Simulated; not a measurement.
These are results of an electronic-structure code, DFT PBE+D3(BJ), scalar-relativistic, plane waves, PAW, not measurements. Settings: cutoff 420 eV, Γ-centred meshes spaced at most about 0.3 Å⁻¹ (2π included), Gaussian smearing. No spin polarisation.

These are static total energies at zero pressure.

Two relaxed structures of SnO2:

A.

```
Sn O
1.0
     3.21639    0.00000    0.00000
    -1.60819    2.78547    0.00000
     0.00000    0.00000    4.59427
Sn O
1 2
Direct
  0.00000 0.00000 0.50000
  0.33333 0.66667 0.71998
  0.66667 0.33333 0.28002
```

B.

```
Sn O
1.0
     3.21157    0.00000    0.00000
    -1.60579    2.78130    0.00000
     0.00000    0.00000   10.34276
Sn O
2 4
Direct
  0.00000 0.00000 0.50000
  0.00000 0.00000 0.00000
  0.66667 0.33333 0.40187
  0.66667 0.33333 0.09813
  0.33333 0.66667 0.59813
  0.33333 0.66667 0.90187
```

**Question.** Which form is favoured at zero pressure, and by what margin per atom?

**Answer.** A is lower, by 21 meV/atom. A has the cadmium iodide type, space group P-3m1 (No. 164), 13.7 Å³/atom and a gap of 1.87 eV on its mesh; B has space group P6_3/mmc (No. 194), 15.4 Å³/atom and a gap of 2.08 eV. In A, around Sn lie 6 O at 2.11 Å; O is surrounded by 3 Sn at 2.11 Å. In B, Sn is surrounded by 6 O at 2.11 Å; around O lie 3 Sn at 2.11 Å. Origin: A, invented; B, reached from a Materials Project cell. The lowest form computed isn't among them: it has the rutile type, space group P4_2/mnm (No. 136), 12.4 Å³/atom, is reached from a Materials Project cell and lies 191 meV/atom below the best shown. Checks on A: no imaginary mode on a 3×3×2 q mesh.

Kohn–Sham gaps at this level usually fall short of measured ones. Some types were kept out of the candidates beforehand, so the set may lack a known form.
